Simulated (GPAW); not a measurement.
# CdO (Monteponite) (Fm-3m) in GPAW: a series of runs, part 2 of 2

GPAW 26.7.0.

**4. Band structure, PBE, spin-orbit coupling, no magnetisation**

The input, run.py:

```python
import numpy as np
from ase import Atoms
from ase.dft.bandgap import bandgap
from ase.io import write
from ase.units import GPa
from gpaw import GPAW, PW
from gpaw.spinorbit import soc_eigenstates

atoms = Atoms(['Cd', 'O'],
              cell=[[0.0, 2.3495, 2.3495],
                    [2.3495, 0.0, 2.3495],
                    [2.3495, 2.3495, 0.0]],
              scaled_positions=[[0.0, 0.0, 0.0],
                                [0.5, 0.5, 0.5]],
              pbc=True)

calc = GPAW(mode=PW(800),
            xc='PBE',
            kpts={'size': (8, 8, 8), 'gamma': True},
            occupations={'name': 'fermi-dirac', 'width': 0.05},
            nbands=18,
            convergence={'density': 1e-05, 'energy': 1e-05},
            maxiter=150,
            txt='gpaw.txt')
atoms.calc = calc
energy = atoms.get_potential_energy()
forces = atoms.get_forces()
stress = atoms.get_stress()
calc.write('gs.gpw')
write('result.traj', atoms)
print(f'Energy: {energy:.6f} eV')
print('Forces (eV/A):')
print(forces.round(4))
print('Stress (GPa):', (stress / GPa).round(3))
print('Fermi level:', round(calc.get_fermi_level(), 4), 'eV')
print(f'Gap: {bandgap(calc)[0]:.4f} eV, direct: {bandgap(calc, direct=True)[0]:.4f} eV')

path = atoms.cell.bandpath('GXWKGLUWLK,UX', npoints=100, eps=1e-4)
bs_calc = calc.fixed_density(kpts=path, symmetry='off', nbands=27,
                             convergence={'bands': 'CBM+6.0', 'eigenstates': 1e-6}, txt='bands.txt')
bs = bs_calc.band_structure()
bs.write('bs.json')
print(f'Gap on the path: {bandgap(bs_calc)[0]:.4f} eV')

soc = soc_eigenstates(bs_calc, theta=90, phi=45)
np.savetxt('soc_bands.dat', soc.eigenvalues(), fmt='%.4f')
mesh = soc_eigenstates('gs.gpw', theta=90, phi=45)
np.savetxt('soc_mesh.dat', mesh.eigenvalues(), fmt='%.4f')
print('Fermi level with spin-orbit coupling:', round(mesh.fermi_level, 4), 'eV')
```

Potentials or basis: GPAW PAW data sets (gpaw-data 1.2.1), pw.

Launch:

```console
$ OMP_NUM_THREADS=1 python run.py
```

gpaw.txt:

```text
__  _  _
 | _ |_)|_||  |
 |__||  | ||/\| - 26.7.0

Input parameters:
  mode=PW(ecut=800.0),
  convergence={'density': 1e-05, 'energy': 1e-05},
  kpts=MonkhorstPack(size=(8, 8, 8), gamma=True),
  maxiter=150,
  nbands=18,
  occupations=Occupations(name='fermi-dirac', width=0.05),
  xc=XC(name='PBE')

Diagonalizing LCAO Hamiltonian
Converting LCAO to pw mode

               O

       Cd

Atoms  # Å, Bohr magnetons
|   | symbol |        x |        y |        z |    initial magnetic moments |
|---|--------|----------|----------|----------|-----------------------------|
| 0 |     Cd | 0.000000 | 0.000000 | 0.000000 | ( 0.0000,  0.0000,  0.0000) |
| 1 |      O | 2.349500 | 2.349500 | 2.349500 | ( 0.0000,  0.0000,  0.0000) |

Unit cell  # Å
| periodic |        x |        y |        z |  lengths |    angles |
|----------|----------|----------|----------|----------|-----------|
|      yes | 0.000000 | 2.349500 | 2.349500 | 3.322695 | 60.000000 |
|      yes | 2.349500 | 0.000000 | 2.349500 | 3.322695 | 60.000000 |
|      yes | 2.349500 | 2.349500 | 0.000000 | 3.322695 | 60.000000 |

Number of symmetries: 48
Symmetry operations  # r_c * U_cc + t_c -> r_c
|    | kind |            matrix            |
|----|------|------------------------------|
|  0 |  σ   |  1, 0, 0,  1, 0,-1,  1,-1, 0 |
|  1 |  C2  |  1, 0, 0,  1,-1, 0,  1, 0,-1 |
|  2 |  E   |  1, 0, 0,  0, 1, 0,  0, 0, 1 |
|  3 |  σ   |  1, 0, 0,  0, 0, 1,  0, 1, 0 |
|  4 |  C4  |  1, 0,-1,  1, 0, 0,  1,-1, 0 |
|  5 |  S6  |  1, 0,-1,  1,-1, 0,  1, 0, 0 |
|  6 |  σ   |  1, 0,-1,  0, 1,-1,  0, 0,-1 |
|  7 |  C3  |  1, 0,-1,  0, 0,-1,  0, 1,-1 |
|  8 |  S6  |  1,-1, 0,  1, 0, 0,  1, 0,-1 |
|  9 |  C4  |  1,-1, 0,  1, 0,-1,  1, 0, 0 |
| 10 |  C3  |  1,-1, 0,  0,-1, 1,  0,-1, 0 |
| 11 |  σ   |  1,-1, 0,  0,-1, 0,  0,-1, 1 |
| 12 |  σ   |  0, 1, 0,  1, 0, 0,  0, 0, 1 |
| 13 |  C4  |  0, 1, 0,  0, 1,-1, -1, 1, 0 |
| 14 |  C3  |  0, 1, 0,  0, 0, 1,  1, 0, 0 |
| 15 |  S6  |  0, 1, 0, -1, 1, 0,  0, 1,-1 |
| 16 |  C2  |  0, 1,-1,  1, 0,-1,  0, 0,-1 |
| 17 |  σ   |  0, 1,-1,  0, 1, 0, -1, 1, 0 |
| 18 |  S4  |  0, 1,-1,  0, 0,-1,  1, 0,-1 |
| 19 |  C4  |  0, 1,-1, -1, 1, 0,  0, 1, 0 |
| 20 |  C3  |  0, 0, 1,  1, 0, 0,  0, 1, 0 |
| 21 |  σ   |  0, 0, 1,  0, 1, 0,  1, 0, 0 |
| 22 |  S6  |  0, 0, 1,  0,-1, 1, -1, 0, 1 |
| 23 |  C4  |  0, 0, 1, -1, 0, 1,  0,-1, 1 |
| 24 |  S4  |  0, 0,-1,  1, 0,-1,  0, 1,-1 |
| 25 |  C3  |  0, 0,-1,  0, 1,-1,  1, 0,-1 |
| 26 |  C2  |  0, 0,-1,  0,-1, 0, -1, 0, 0 |
| 27 |  S6  |  0, 0,-1, -1, 0, 0,  0,-1, 0 |
| 28 |  S4  |  0,-1, 1,  1,-1, 0,  0,-1, 0 |
| 29 |  C4  |  0,-1, 1,  0, 0, 1, -1, 0, 1 |
| 30 |  C2  |  0,-1, 1,  0,-1, 0,  1,-1, 0 |
| 31 |  σ   |  0,-1, 1, -1, 0, 1,  0, 0, 1 |
[... 105 lines left out ...]
    |   2s |  2.000 |     -23.961 |    0.688 |
    |   2p |  4.000 |      -9.029 |    0.598 |
    |    s |        |       3.251 |    0.688 |
    |    p |        |      18.182 |    0.598 |
    |    d |        |       0.000 |    0.619 |

    Using partial waves for O as LCAO basis

Reference energy: -154213.970638  # eV

eigensolver:
  PPCG
  Converge bands: occupied
  niter=2

density mixing:
  MSR1-Mixer
  Pratt-step length: 0.05
  Maximum mixing coefficient: 0.75
  Old densities: 10
  SVD Regularization: 0.005
  Good broyden scale: 1.0
  Trust region scale: 1.0
  Backstep threshold: 4.0
  History deletion threshold: 6.0
  Fourier metric: weight=20.0, sigma=0.015

occupation numbers:
  Fermi-Dirac:
    width: 0.0500  # eV

poisson solver:
  ecut: 6400.0  # eV

xc functional:
  name: PBE with 2 nearest neighbor stencil

convergence criteria:
- Maximum integral of absolute [dens]ity change: 1e-05 electrons / valence electron
- Maximum [total energy] change in last 3 cyles: 1e-05 eV / valence electron
- Maximum integral of absolute [eigenst]ate change: 4e-08 eV^2 / valence electron
maximum number of iterations: 150

SCF iterations
|iter     | |      energy | eigst |  dens |
|---------|-|-------------|-------|-------|
|iter:   1| |   -9.911138 | -0.49 |       |
|iter:   2| |   -9.372108 | -2.21 | -0.95 |
|iter:   3| |   -8.167756 | -1.10 | -1.01 |
|iter:   4| |   -8.153873 | -3.34 | -1.51 |
|iter:   5| |   -8.148920 | -3.48 | -1.75 |
|iter:   6| |   -8.148976 | -5.31 | -2.95 |
|iter:   7| |   -8.148989c| -6.34 | -3.34 |
|iter:   8| |   -8.148989c| -8.31c| -4.34 |
|iter:   9| |   -8.148989c| -8.02c| -4.95 |
|iter:  10| |   -8.148989c| -9.30c| -5.96c|

Converged in 10 steps
Energy contributions relative to reference atoms: (reference = -154213.970638)

Energy contributions:
  Kinetic:          29.080222
  Coulomb:         -25.757092
  Zero:              0.200327
  External:          0.000000
  Xc:              -11.671985
  Entropy:          -0.000925
  Spinorbit:         0.000000
  ----------------------------
  Free energy:      -8.149452
  Extrapolated:     -8.148989

dipole moment: (-15.257959, -15.257959, -15.257959)  # |e|*Ang

Fermi level: 6.548
Eigenvalues  # (at kpt = [0.000, 0.000, 0.000])
| band index |      eig [eV] | occ [0-2] |
|------------|---------------|-----------|
|          0 |       -10.960 |     2.000 |
|        ... |               |           |
|          2 |        -0.243 |     2.000 |
|          3 |        -0.243 |     2.000 |
|          4 |         0.054 |     2.000 |
|          5 |         0.054 |     2.000 |
|          6 |         5.004 |     2.000 |
|          7 |         5.004 |     2.000 |
[... 8 lines left out ...]
|         16 |        24.532 |     0.000 |
|         17 |        29.627 |     0.000 |

No gap
No difference between direct/indirect transitions

Forces  # eV/Ang
|        x |        y |       z |
|----------|----------|---------|
| -0.00000 | -0.00000 | 0.00000 |  # Cd   0
|  0.00000 | -0.00000 | 0.00000 |  # O    1

Stress tensor  # eV/Ang^3
|         x |         y |         z |
|-----------|-----------|-----------|
| -0.034706 | -0.000000 |  0.000000 |
| -0.000000 | -0.034706 |  0.000000 |
|  0.000000 |  0.000000 | -0.034706 |

# Writing to gs.gpw (mode='')
```

stdout:

```text
Energy: -8.148989 eV
Forces (eV/A):
[[-0. -0.  0.]
 [ 0. -0.  0.]]
Stress (GPa): [-5.56 -5.56 -5.56  0.    0.   -0.  ]
Fermi level: 6.5484 eV
Gap: 0.0000 eV, direct: 0.0000 eV
Gap on the path: 0.0000 eV
Fermi level with spin-orbit coupling: 6.5546 eV
```

bands.txt:

```text
Diagonalizing LCAO Hamiltonian
Converting LCAO to pw mode
convergence criteria:
- Maximum integral of absolute [eigenst]ate change: 1e-06 eV^2 / valence electron
maximum number of iterations: 150

SCF iterations
|iter     | |      energy | eigst |  dens |
|---------|-|-------------|-------|-------|
|iter:   1| |             | -0.09 |       |
[... 104 lines left out ...]
         [0.375     , 0.375     , 0.75      ],
         [0.625     , 0.25      , 0.625     ],
         [0.60416667, 0.20833333, 0.60416667],
         [0.58333333, 0.16666667, 0.58333333],
         [0.5625    , 0.125     , 0.5625    ],
         [0.54166667, 0.08333333, 0.54166667],
         [0.52083333, 0.04166667, 0.52083333],
         [0.5       , 0.        , 0.5       ]])),
  maxiter=150,
  nbands=27,
  occupations=Occupations(name='fermi-dirac', width=0.05),
  symmetry=Symmetry(point_group=False, time_reversal=False),
  xc=XC(name='PBE')
```

Hardware: 1 thread of Intel Xeon Platinum 8375C at 2.90GHz (Ice Lake), shared host.

What came out:

```
Free energy             : -8.1495 eV
Pressure                : 5.6 GPa
Band gap along the path : none (metal or under the smearing width)
```

Levels at the corners of the path, in eV from the Fermi level:
| point | band 15 | band 16 | band 17 | band 18 | band 19 | band 20 |
| --- | --- | --- | --- | --- | --- | --- |
| Γ | -1.53 | -1.53 | -1.53 | -1.53 | -0.58 | -0.58 |
| X | -2.55 | -2.55 | -2.47 | -2.47 | 3.74 | 3.74 |
| W | -3.15 | -3.15 | -2.02 | -2.02 | 5.85 | 5.85 |
| K | -3.03 | -3.03 | -1.43 | -1.43 | 5.27 | 5.27 |
| Γ | -1.53 | -1.53 | -1.53 | -1.53 | -0.58 | -0.58 |
| L | -0.16 | -0.16 | -0.13 | -0.13 | 4.23 | 4.23 |
| U | -3.03 | -3.03 | -1.43 | -1.43 | 5.27 | 5.27 |
| W | -3.15 | -3.15 | -2.02 | -2.02 | 5.85 | 5.85 |
| L | -0.16 | -0.16 | -0.13 | -0.13 | 4.23 | 4.23 |
| K | -3.03 | -3.03 | -1.43 | -1.43 | 5.27 | 5.27 |
| U | -3.03 | -3.03 | -1.43 | -1.43 | 5.27 | 5.27 |
| X | -2.55 | -2.55 | -2.47 | -2.47 | 3.74 | 3.74 |

Caveat: spin-orbit coupling was added after a scalar SCF, so levels and gaps hold it while energy, forces, pressure and moments don't; this program's spin-orbit splittings come out too wide for heavy elements; this crystal is a semiconductor, whose small gap the functional closes, so the metal is an error of the method.
